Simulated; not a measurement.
Straining LiBi

Level of theory: DFT PBE, scalar-relativistic, plane waves, PAW. Settings: 420 eV cutoff, 12×12×10 k-mesh, Gaussian smearing of 0.10 eV, no spin polarisation.

Starting point, cell and atoms relaxed:

```
CELL_PARAMETERS angstrom
3.34889 0.00000 0.00000
0.00000 3.34889 0.00000
0.00000 0.00000 4.30645
ATOMIC_POSITIONS crystal
Li 0.50000 0.50000 0.50000
Bi 0.00000 0.00000 0.00000
```

Deformation: all cell vectors scaled alike, the atoms relaxed, all within the symmetry that the strain leaves. Energies are extrapolated to zero smearing.

Spin–orbit coupling is left out, which can shift energies with elements as heavy as these.

| strain (%) | ΔE (meV/atom) | a (Å) | b (Å) | c (Å) |
| --- | --- | --- | --- | --- |
| -3.0 | 24.7 | 3.248 | 3.248 | 4.177 |
| -2.0 | 10.5 | 3.282 | 3.282 | 4.220 |
| -1.0 | 2.5 | 3.315 | 3.315 | 4.263 |
| +0.0 | 0.0 | 3.349 | 3.349 | 4.306 |
| +1.0 | 2.5 | 3.382 | 3.382 | 4.350 |
| +2.0 | 9.5 | 3.416 | 3.416 | 4.393 |
| +3.0 | 20.5 | 3.449 | 3.449 | 4.436 |

What stiffness (1/V) d²E/dε² at zero strain does a cubic fit over all points give?

A cubic fit gives (1/V) d²E/dε² = 334 GPa at zero strain (nine times the bulk modulus at fixed shape).

Timing: 7 of the runs behind this (PBE single point; inputs of 2 atoms) took 7.7 to 9 s of wall time each (median 8.4 s), on one thread (processor not recorded). The program was a development build.
